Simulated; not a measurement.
## Sr2SnO4: O-17 NMR of the central transition

Cell: a Materials Project structure (computed, not necessarily an observed phase), atoms as given.

Space group Cmce (No. 64); a = 5.7240, b = 12.5671, c = 5.8137 Å.

```csv
site,Wyckoff,site symmetry,x,y,z
Sr,8f,m..,0.5000,0.6469,0.5122
Sn,4a,2/m..,0.5000,0.0000,0.5000
O7,8f,m..,0.5000,0.8373,0.4529
O11,8e,.2.,0.2500,0.9831,0.7500
```

One atom of each set is listed; the run and its k-mesh use a cell of 14 atoms with edges of 6.90, 6.90, 5.81 Å.

Computed with an electronic-structure code: DFT, PBE, plane waves and PAW, scalar-relativistic, 420 eV cutoff, Γ-centred 4×4×4 k-points, Fermi–Dirac smearing 0.02 eV.

O-17 has I = 5/2 and Q = -25.58 mb (Pyykkö 2018); at 7.05 T its Larmor frequency is ν₀ = 40.7 MHz. Only the quadrupole interaction is simulated: positions count from each site's isotropic chemical shift, and J coupling is left out, as are shift anisotropy and dipolar coupling, which fast spinning averages.

Question: Give C_Q, η, the quadrupolar product P_Q = |C_Q|(1 + η²/3)^½, the second-order isotropic shift and the breadth of the pattern (fast magic-angle spinning) for each O site.

Answer: 

```json
{"site": "O7", "first shell": "1 Sn at 2.06 Å, 1 Sr at 2.42 Å; also 4 Sr at 2.57–3.26 Å", "C_Q (MHz)": "-3.22", "η": "0.24", "P_Q (MHz)": "3.25", "δ_QIS (ppm)": "-38.3", "breadth (kHz)": "3.54"}
{"site": "O11", "first shell": "2 Sn at 2.05 Å, angle 168°; also 4 Sr at 2.65–2.86 Å", "C_Q (MHz)": "-5.17", "η": "0.10", "P_Q (MHz)": "5.18", "δ_QIS (ppm)": "-97.2", "breadth (kHz)": "8.74"}
```

δ_QIS = −(ν_Q²/30ν₀²)[I(I+1) − 3/4](1 + η²/3) × 10⁶ ppm with ν_Q = 3|C_Q|/[2I(2I−1)]; it falls as 1/B₀² in ppm, and the breadth as 1/B₀ in kHz.

At O7 V_zz points along the shorter of its two bonds, to Sn (within 2°). At O11 V_zz points along the line of its two bonds (within 3°).

The largest force is 0.3 eV/Å, so the atoms aren't at the calculated equilibrium and relaxing them would move these values. Without spin–orbit coupling (the program notes it for Sn and Sr) the gradients can shift by some per cent, and by up to a factor of two, as the program warns.

Cost: the run behind this (14 atoms in its input) needed 25 s of wall time on one thread of Arm Neoverse V2. Command: `dft run input.yaml --threads 1 --pin off --max-ram 2560MiB --backend cpu --events-out ev --progress --plain --runs-dir out`. The host was shared, so the time is rough. The program was a development build.
